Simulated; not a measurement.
## LiBr: computed properties

The calculation used an electronic-structure code, DFT r2SCAN, scalar-relativistic, plane waves, PAW.

Settings: cutoff 500 eV, Γ-centred mesh 6×6×4 on the computed 4-atom cell, Gaussian smearing of 0.02 eV; no spin polarisation.

The structure is relaxed at this level of theory with its symmetry kept. This wurtzite form isn't the usual stable structure of the compound.

Symmetry: P6_3mc, No. 186, hexagonal system. The conventional cell has a = 4.156 Å, b = 4.156 Å, c = 6.695 Å, α = 90.00°, β = 90.00°, γ = 120.00°. Around Li (site symmetry 3m) lie 4 Br at 2.53 to 2.54 Å. Around Br (site symmetry 3m) lie 4 Li at 2.53 to 2.54 Å.

```
Volume per atom                                                                                                                             : 25.03 Å³
Formation energy from the elements' standard states (Br, Hg as crystals; uncorrected)                                                       : -1.743 eV/atom
Generalised Kohn–Sham band gap                                                                                                              : 5.64 eV, direct at Γ
Löwdin character of the top 1 eV of the valence band                                                                                        : Br 4p 98 %
Löwdin character of the lowest 1 eV of the conduction band                                                                                  : Li 2s 62 %, Br 4s 23 %, unprojected 9 %
Electron masses at the edge by Cartesian direction of the standard setting (m_e; degenerate bands sorted by energy; no spin-orbit coupling) : x: 0.41; y: 0.41; z: 0.40
Hole masses at the edge by Cartesian direction of the standard setting (m_e; degenerate bands sorted by energy; no spin-orbit coupling)     : x: 3.7; y: 3.7; z: 0.46
Bulk modulus                                                                                                                                : 21.0 GPa
Its pressure derivative                                                                                                                     : 4.3
Bader charges (e)                                                                                                                           : Li (2 in the cell) 0.90, Br (2 in the cell) -0.90
```

Cost: 8 runs of about 2.9 core-minutes in all, on Arm Neoverse V2 (shared hosts).